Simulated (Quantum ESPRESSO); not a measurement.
# GdSe (Fm-3m) in Quantum ESPRESSO: convergence with smearing width

Aim: find how far smearing width must go before the results for GdSe settle, at PBEsol. This setting moves, with any that are tied to it; all else stays.

All numbers are computed with Quantum ESPRESSO 7.5; they aren't measurements. Logs are shortened: lines on timing, memory, paths and dates and some standing lists are left out, and cuts for length are marked.

## Step 1: The crystal as given

The structure is cubic, space group Fm-3m (No. 225). Conventional cell: a = 5.771 Å, b = 5.771 Å, c = 5.771 Å, α = 90.00°, β = 90.00°, γ = 90.00°. Gd (site symmetry m-3m) is surrounded by 6 Se at 2.89 Å. Around Se (site symmetry m-3m) lie 6 Gd at 2.89 Å.

## Step 2: With smearing width 0.5 eV

pw.in reads:

```
&CONTROL
  calculation = 'scf'
  prefix = 'pwscf'
  outdir = './tmp'
  pseudo_dir = './pseudo'
  tprnfor = .true.
  tstress = .true.
  disk_io = 'nowf'
/
&SYSTEM
  ibrav = 0
  nat = 2
  ntyp = 2
  ecutwfc = 55
  ecutrho = 440
  nbnd = 22
  input_dft = 'pbesol'
  occupations = 'smearing'
  smearing = 'fd'
  degauss = 0.03674932
  nspin = 2
  starting_magnetization(1) = 0.3889
  starting_magnetization(2) = 0
/
&ELECTRONS
  conv_thr = 4d-10
  electron_maxstep = 120
  mixing_beta = 0.3
/
ATOMIC_SPECIES
Gd   157.2500 Gd.paw.z_18.atompaw.wentzcovitch.v1.2.upf
Se    78.9710 Se_pbe_v1.uspp.F.UPF
CELL_PARAMETERS angstrom
   0.0000000000    2.8855000000    2.8855000000
   2.8855000000    0.0000000000    2.8855000000
   2.8855000000    2.8855000000    0.0000000000
ATOMIC_POSITIONS crystal
Gd     0.0000000000    0.0000000000    0.0000000000
Se     0.5000000000    0.5000000000    0.5000000000
K_POINTS automatic
8 8 8 0 0 0
```

Potentials or basis: SSSP 1.3 efficiency PBE.

On the command line:

```console
> OMP_NUM_THREADS=1 pw.x -in pw.in > pw.out
```

pw.out:

```text
This program is part of the open-source Quantum ESPRESSO suite
     for quantum simulation of materials; please cite
         "P. Giannozzi et al., J. Phys.:Condens. Matter 21 395502 (2009);
         "P. Giannozzi et al., J. Phys.:Condens. Matter 29 465901 (2017);
         "P. Giannozzi et al., J. Chem. Phys. 152 154105 (2020);
     in publications or presentations arising from this work. More details at

     file Gd.paw.z_18.atompaw.wentzcovitch.v1.2.upf: wavefunction(s)  6S 0P 5D 0D 4F 0F renormalized

     IMPORTANT: XC functional enforced from input :
     Exchange-correlation= PBESOL
                           (   1   4  10   8   0   0   0)
     Any further DFT definition will be discarded
     Please, verify this is what you really want

     Message from routine setup:
     using ibrav=0 with symmetry is DISCOURAGED, use correct ibrav instead

     G-vector sticks info
     --------------------
     sticks:   dense  smooth     PW     G-vecs:    dense   smooth      PW
     Sum        1801     913    271                50629    17933    2975

     Using Slab Decomposition

     bravais-lattice index     =            0
     lattice parameter (alat)  =       7.7114  a.u.
     unit-cell volume          =     324.2574 (a.u.)^3
     number of atoms/cell      =            2
     number of atomic types    =            2
     number of electrons       =        24.00
     number of Kohn-Sham states=           22
     kinetic-energy cutoff     =      55.0000  Ry
     charge density cutoff     =     440.0000  Ry
     scf convergence threshold =      4.0E-10
     mixing beta               =       0.3000
     number of iterations used =            8  plain     mixing
     Exchange-correlation= PBESOL
                           (   1   4  10   8   0   0   0)

     celldm(1)=   7.711430  celldm(2)=   0.000000  celldm(3)=   0.000000
     celldm(4)=   0.000000  celldm(5)=   0.000000  celldm(6)=   0.000000

     crystal axes: (cart. coord. in units of alat)
               a(1) = (   0.000000   0.707107   0.707107 )
               a(2) = (   0.707107   0.000000   0.707107 )
               a(3) = (   0.707107   0.707107   0.000000 )

     reciprocal axes: (cart. coord. in units 2 pi/alat)
               b(1) = ( -0.707107  0.707107  0.707107 )
               b(2) = (  0.707107 -0.707107  0.707107 )
               b(3) = (  0.707107  0.707107 -0.707107 )

     PseudoPot. # 1 for Gd read from file:
     Gd.paw.z_18.atompaw.wentzcovitch.v1.2.upf
     Pseudo is Projector augmented-wave + core cor, Zval = 18.0
     Generated using ATOMPAW code
     Shape of augmentation charge: BESSEL
     Using radial grid of 1110 points,  8 beta functions with:
                l(1) =   0
                l(2) =   0
                l(3) =   1
                l(4) =   1
                l(5) =   2
                l(6) =   2
                l(7) =   3
                l(8) =   3
     Q(r) pseudized with 0 coefficients

     PseudoPot. # 2 for Se read from file:
     Se_pbe_v1.uspp.F.UPF
     Pseudo is Ultrasoft + core correction, Zval =  6.0
     Generated by new atomic code, or converted to UPF format
     Using radial grid of  877 points,  6 beta functions with:
                l(1) =   0
                l(2) =   0
                l(3) =   1
[... 26 lines left out ...]
        k(    2) = (   0.0883883   0.0883883  -0.0883883), wk =   0.0156250
        k(    3) = (   0.1767767   0.1767767  -0.1767767), wk =   0.0156250
        k(    4) = (   0.2651650   0.2651650  -0.2651650), wk =   0.0156250
        k(    5) = (  -0.3535534  -0.3535534   0.3535534), wk =   0.0078125
        k(    6) = (   0.1767767   0.0000000   0.0000000), wk =   0.0117188
[... 21 lines left out ...]
        k(   28) = (  -0.7071068   0.1767767  -0.0000000), wk =   0.0234375
        k(   29) = (  -0.7071068   0.3535534   0.0000000), wk =   0.0117188

     Dense  grid:    50629 G-vectors     FFT dimensions: (  54,  54,  54)

     Smooth grid:    17933 G-vectors     FFT dimensions: (  40,  40,  40)

     Generating pointlists ...
     new r_m :   0.2917 (alat units)  2.2493 (a.u.) for type    1
     new r_m :   0.2917 (alat units)  2.2493 (a.u.) for type    2

     Initial potential from superposition of free atoms

     starting charge      23.9948, renormalised to      24.0000
     Starting wfcs are   36 randomized atomic wfcs

     Self-consistent Calculation

     iteration #  1     ecut=    55.00 Ry     beta= 0.30
     Davidson diagonalization with overlap
     ethr =  1.00E-02,  avg # of iterations =  6.4

     total energy              =    -719.63978240 Ry
     estimated scf accuracy    <       0.52908360 Ry
[... 128 lines left out ...]
     iteration # 14     ecut=    55.00 Ry     beta= 0.30
     Davidson diagonalization with overlap
     c_bands:  1 eigenvalues not converged
     ethr =  2.75E-12,  avg # of iterations =  2.3

     Magnetic moment per site  (integrated on atomic sphere of radius R)
     atom   1 (R=0.292)  charge= 15.4752  magn=  6.6140
     atom   2 (R=0.292)  charge=  4.8719  magn= -0.0359

     End of self-consistent calculation

 ------ SPIN UP ------------

          k = 0.0000 0.0000 0.0000 (  2229 PWs)   bands (ev):

   -31.9869  -9.5277  -9.5277  -9.5277  -1.9336   8.8567   8.8567   8.8567
     9.3560   9.4591   9.4591   9.4591  10.9255  10.9255  10.9255  12.9176
    12.9176  12.9176  13.7317  13.8177  13.8177  19.5229
[... 153 lines left out ...]
   -31.9680  -9.7769  -9.6960  -9.5981  -1.0463   7.3411   8.3414   8.3630
     9.3894   9.3958   9.4098   9.4115   9.4354   9.4737   9.5548  14.2478
    14.3754  15.7830  16.2829  17.4619  19.4789  20.7015

          k =-0.7071 0.1768-0.0000 (  2236 PWs)   bands (ev):

   -31.9665  -9.7725  -9.6585  -9.6489  -1.2610   8.1058   8.3777   8.6241
     9.3869   9.4011   9.4094   9.4186   9.4464   9.6527   9.7577  12.1390
    15.4261  16.0039  16.6071  16.7544  17.3932  20.6725

          k =-0.7071 0.3536 0.0000 (  2244 PWs)   bands (ev):

   -31.9665  -9.7157  -9.7157  -9.6630  -1.1316   7.8894   8.2969   8.2969
     9.4008   9.4008   9.4285   9.4285   9.4322   9.4463   9.5700  14.1128
    14.1128  15.6612  16.3901  16.7620  20.7027  20.9211

 ------ SPIN DOWN ----------

          k = 0.0000 0.0000 0.0000 (  2229 PWs)   bands (ev):

   -29.0650  -7.3885  -7.3885  -7.3885  -1.8973  10.0368  10.0368  10.0368
    13.4895  13.4895  13.4895  13.9752  14.0477  14.3224  14.3224  14.3224
    14.4935  14.4935  14.6651  14.6651  14.6651  20.0047
[... 153 lines left out ...]
   -29.0388  -7.7508  -7.6138  -7.4826  -0.9586   7.5529   8.5937   8.6238
    13.6992  13.7894  14.1299  14.1701  14.2201  14.2883  14.3054  15.2733
    15.3089  16.5704  17.2143  18.2649  20.1435  21.4187

          k =-0.7071 0.1768-0.0000 (  2236 PWs)   bands (ev):

   -29.0368  -7.7165  -7.5629  -7.5609  -1.2370   8.3758   8.7440   9.0527
    12.2436  14.0770  14.1535  14.1958  14.2054  14.2871  14.3709  14.5803
    16.1539  16.8791  17.4228  17.8037  18.0737  21.1646

          k =-0.7071 0.3536 0.0000 (  2244 PWs)   bands (ev):

   -29.0367  -7.6401  -7.6401  -7.5905  -1.0751   8.1132   8.5787   8.5787
    13.6432  13.6432  14.1751  14.1751  14.2211  14.2864  14.3050  15.1831
    15.1831  16.3779  17.2698  17.8151  21.4033  21.4567

     the Fermi energy is    12.6797 ev

!    total energy              =    -719.98058034 Ry
     estimated scf accuracy    <          5.9E-11 Ry
     smearing contrib. (-TS)   =      -0.09176147 Ry
     internal energy E=F+TS    =    -719.88881887 Ry

     The total energy is F=E-TS. E is the sum of the following terms:
     one-electron contribution =    -104.92032881 Ry
     hartree contribution      =      69.02284052 Ry
     xc contribution           =     -52.97120215 Ry
     ewald contribution        =    -172.93234787 Ry
     one-center paw contrib.   =    -458.08778055 Ry

     total magnetization       =     6.71 Bohr mag/cell
     absolute magnetization    =     6.78 Bohr mag/cell

     convergence has been achieved in  14 iterations

     Forces acting on atoms (cartesian axes, Ry/au):

     atom    1 type  1   force =     0.00000000   -0.00000000   -0.00000000
     atom    2 type  2   force =    -0.00000000    0.00000000    0.00000000

     Total force =     0.000000     Total SCF correction =     0.000000

     Computing stress (Cartesian axis) and pressure

          total   stress  (Ry/bohr**3)                   (kbar)     P=       25.62
   0.00017418  -0.00000000  -0.00000000           25.62       -0.00       -0.00
  -0.00000000   0.00017418  -0.00000000           -0.00       25.62       -0.00
  -0.00000000  -0.00000000   0.00017418           -0.00       -0.00       25.62

=------------------------------------------------------------------------------=
   JOB DONE.
=------------------------------------------------------------------------------=
```

It took 4.2 min on 1 thread of Arm Neoverse N1, shared host; peak memory 0.57 GiB.

What came out:

```
Free energy                                           : -9795.8348 eV
Pressure                                              : 2.6 GPa
Band gap on the k mesh                                : none (metal or under the smearing width)
Net moment                                            : 6.71 μB per cell
Absolute moment                                       : 6.78 μB per cell
Site moments                                          : Gd +6.61; Se -0.04 μB
Valence electrons inside the program's atomic spheres : Gd 15.48; Se 4.87
```

## Step 3: With smearing width 0.3 eV

pw.in, as its differences from that of step 2:

```diff
@@ -19,3 +19,3 @@
   smearing = 'fd'
-  degauss = 0.03674932
+  degauss = 0.02204959
   nspin = 2
```

Potentials or basis: SSSP 1.3 efficiency PBE.

On the command line:

```console
> OMP_NUM_THREADS=1 pw.x -in pw.in > pw.out
```

Run time: 3.8 min. Hardware: 1 thread of Arm Neoverse N1, shared host; peak memory 0.57 GiB.

Results:

- Free energy: -9795.4139 eV
- Pressure: 1.2 GPa
- Band gap on the k mesh: none (metal or under the smearing width)
- Net moment: 6.78 μB per cell
- Absolute moment: 6.85 μB per cell
- Site moments: Gd +6.70; Se -0.03 μB
- Valence electrons inside the program's atomic spheres: Gd 15.45; Se 4.87

## Step 4: With smearing width 0.2 eV

pw.in, as its differences from that of step 3:

```diff
@@ -19,3 +19,3 @@
   smearing = 'fd'
-  degauss = 0.02204959
+  degauss = 0.01469973
   nspin = 2
```

On the command line:

```console
> OMP_NUM_THREADS=1 pw.x -in pw.in > pw.out
```

Wall time 4.3 min (1 thread of Arm Neoverse N1, shared host); peak memory 0.57 GiB.

Results:

- Free energy: -9795.2600 eV
- Pressure: 0.4 GPa
- Band gap on the k mesh: none (metal or under the smearing width)
- Net moment: 6.80 μB per cell
- Absolute moment: 6.87 μB per cell
- Site moments: Gd +6.74; Se -0.03 μB
- Valence electrons inside the program's atomic spheres: Gd 15.44; Se 4.87

## Step 5: With smearing width 0.136 eV

pw.in, as its differences from that of step 4:

```diff
@@ -19,3 +19,3 @@
   smearing = 'fd'
-  degauss = 0.01469973
+  degauss = 0.00999582
   nspin = 2
```

On the command line:

```console
> OMP_NUM_THREADS=1 pw.x -in pw.in > pw.out
```

It took 4.7 min on 1 thread of Arm Neoverse N1, shared host; peak memory 0.57 GiB.

What came out:

```
Free energy                                           : -9795.1877 eV
Pressure                                              : -0.1 GPa
Band gap on the k mesh                                : none (metal or under the smearing width)
Net moment                                            : 6.81 μB per cell
Absolute moment                                       : 6.88 μB per cell
Site moments                                          : Gd +6.76; Se -0.03 μB
Valence electrons inside the program's atomic spheres : Gd 15.43; Se 4.87
```

## Step 6: With smearing width 0.1 eV

pw.in, as its differences from that of step 5:

```diff
@@ -19,3 +19,3 @@
   smearing = 'fd'
-  degauss = 0.00999582
+  degauss = 0.00734986
   nspin = 2
```

Potentials or basis: SSSP 1.3 efficiency PBE.

On the command line:

```console
> OMP_NUM_THREADS=1 pw.x -in pw.in > pw.out
```

It took 5.2 min on 1 thread of Arm Neoverse N1, shared host; peak memory 0.57 GiB.

Results (log left out):

```
Free energy                                           : -9795.1591 eV
Pressure                                              : -0.3 GPa
Band gap on the k mesh                                : none (metal or under the smearing width)
Net moment                                            : 6.80 μB per cell
Absolute moment                                       : 6.88 μB per cell
Site moments                                          : Gd +6.77; Se -0.03 μB
Valence electrons inside the program's atomic spheres : Gd 15.43; Se 4.87
```

## Step 7: With smearing width 0.05 eV

pw.in, as its differences from that of step 6:

```diff
@@ -19,3 +19,3 @@
   smearing = 'fd'
-  degauss = 0.00734986
+  degauss = 0.00367493
   nspin = 2
```

On the command line:

```console
> OMP_NUM_THREADS=1 pw.x -in pw.in > pw.out
```

Run time: 5.2 min. Hardware: 1 thread of Arm Neoverse N1, shared host; peak memory 0.57 GiB.

It converged, with:

| Item | Value |
| --- | --- |
| Free energy | -9795.1369 eV |
| Pressure | -0.6 GPa |
| Band gap on the k mesh | none (metal or under the smearing width) |
| Net moment | 6.77 μB per cell |
| Absolute moment | 6.88 μB per cell |
| Site moments | Gd +6.77; Se -0.04 μB |
| Valence electrons inside the program's atomic spheres | Gd 15.42; Se 4.86 |

## Step 8: With smearing width 0.025 eV

pw.in, as its differences from that of step 7:

```diff
@@ -19,3 +19,3 @@
   smearing = 'fd'
-  degauss = 0.00367493
+  degauss = 0.00183747
   nspin = 2
```

On the command line:

```console
> OMP_NUM_THREADS=1 pw.x -in pw.in > pw.out
```

Run time: 5.9 min. Hardware: 1 thread of Arm Neoverse N1, shared host; peak memory 0.57 GiB.

The run converged. Its results:

* Free energy: -9795.1325 eV
* Pressure: -0.7 GPa
* Band gap on the k mesh: none (metal or under the smearing width)
* Net moment: 6.75 μB per cell
* Absolute moment: 6.87 μB per cell
* Site moments: Gd +6.76; Se -0.04 μB
* Valence electrons inside the program's atomic spheres: Gd 15.42; Se 4.86

## Step 9: With smearing width 0.01 eV

pw.in, as its differences from that of step 8:

```diff
@@ -19,3 +19,3 @@
   smearing = 'fd'
-  degauss = 0.00183747
+  degauss = 0.00073499
   nspin = 2
```

Potentials or basis: SSSP 1.3 efficiency PBE.

On the command line:

```console
> OMP_NUM_THREADS=1 pw.x -in pw.in > pw.out
```

Wall time 5.5 min (1 thread of Arm Neoverse N1, shared host); peak memory 0.57 GiB.

It converged, with:

```
Free energy                                           : -9795.1312 eV
Pressure                                              : -0.7 GPa
Band gap on the k mesh                                : none (metal or under the smearing width)
Net moment                                            : 6.75 μB per cell
Absolute moment                                       : 6.87 μB per cell
Site moments                                          : Gd +6.76; Se -0.04 μB
Valence electrons inside the program's atomic spheres : Gd 15.42; Se 4.86
```

## Step 10: Summary

| smearing width | energy less the tightest run, at zero smearing (meV/atom) | pressure (GPa) | absolute moment (μB) | SCF cycles | CPU time (s) | peak memory (GiB) |
| --- | --- | --- | --- | --- | --- | --- |
| 0.5 eV | -39.84 | 2.56 | 6.78 | 14 | 250 | 0.57 |
| 0.3 eV | -10.71 | 1.23 | 6.85 | 13 | 230 | 0.57 |
| 0.2 eV | 1.02 | 0.44 | 6.87 | 15 | 260 | 0.57 |
| 0.136 eV | 3.21 | -0.10 | 6.88 | 17 | 280 | 0.57 |
| 0.1 eV | 2.18 | -0.33 | 6.88 | 19 | 310 | 0.57 |
| 0.05 eV | 0.16 | -0.56 | 6.88 | 19 | 310 | 0.57 |
| 0.025 eV | -0.06 | -0.68 | 6.87 | 22 | 360 | 0.57 |
| 0.01 eV | 0.00 | -0.65 | 6.87 | 21 | 330 | 0.57 |

Against the tightest run, the energy stays within 1 meV/atom from 0.05 eV on; the pressure stays within 0.1 GPa from 0.05 eV on; the absolute moment stays within 0.02 μB from 0.2 eV on. Narrower smearing needs a denser k mesh, so at a fixed mesh the narrowest width isn't the most accurate. The tightest run that finished is the yardstick and may itself not be fully converged.

Caveats: the potentials were made for another functional, which shifts forces and pressure; spin-orbit coupling is left out, which moves the levels of the heavy elements; a cell with one magnetic atom can't hold antiferromagnetic order, which such compounds often take; without U or exact exchange the f levels are misplaced, which can shift volumes.
